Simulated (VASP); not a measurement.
BaO2 under changes of volume

One of the cells (16.654 Å³/atom); the others are scaled copies at fixed shape and fractional positions:

```
Ba O
1.0
    -1.91339    1.91339    3.41175
     1.91339   -1.91339    3.41175
     1.91339    1.91339   -3.41175
Ba O
1 2
Direct
  0.00000 0.00000 0.00000
  0.60930 0.60930 0.00000
  0.39070 0.39070 0.00000
```

```yaml
Program: VASP 6.6.1
Functional: PBE
Potentials_or_basis: VASP PAW PBE potentials, release 64 (Ba_sv, O)
Cutoff: 520 eV
k_mesh: 10 × 10 × 10
Occupations: fermi-dirac, width 0.05 eV
Spin: no spin polarisation
```

```tsv
volume (Å³/atom)	energy over the lowest point (meV/atom)	pressure (GPa)	gap on the mesh (eV)	largest force (eV/Å)
15.348	68.85	12.3	2.04	0.903
15.674	46.13	9.6	2.08	0.684
16.001	?	?	?	?
16.654	6.81	3.2	2.19	0.104
16.981	1.72	1.5	2.22	0.066
17.307	0.00	-0.1	2.25	0.225
```

Question: What does the run at 16.001 Å³/atom give?

Answer: Energy over the lowest point 28.58 meV/atom; pressure 7.3 GPa; gap on the mesh 2.12 eV; largest force 0.478 eV/Å.

Worked out: A Birch-Murnaghan fit of order 3 (a polynomial in V^(-2/3)) to the other rows has its minimum at 17.33 Å³/atom, just outside them, with B0 = V·E''(V) = 77 GPa and B' = 4.8 at fixed shape and positions, which overstates the stiffness. It gives 28.53 meV/atom at 16.001 Å³/atom, against the run's 28.58, and -dE/dV = 7.4 GPa, against 7.3. A straight line through the other rows of the gap, of slope 1.76 eV per unit of ln V (its deformation potential), gives 2.12 eV, against the run's 2.12.

Energies are extrapolated to zero smearing.

Caveats: spin-orbit coupling is left out, which moves the levels of the heavy elements.

A mesh can miss the band edges.

Cost: 6 timed runs behind this (PBE equation of state; inputs of 3 atoms) needed 85 s to 2.4 min of wall time each (median 99 s), on one MPI rank of Intel Xeon Platinum 8488C (Sapphire Rapids). Launch command: `mpirun -np 1 vasp_std > vasp.out`. The hosts were shared with other jobs.
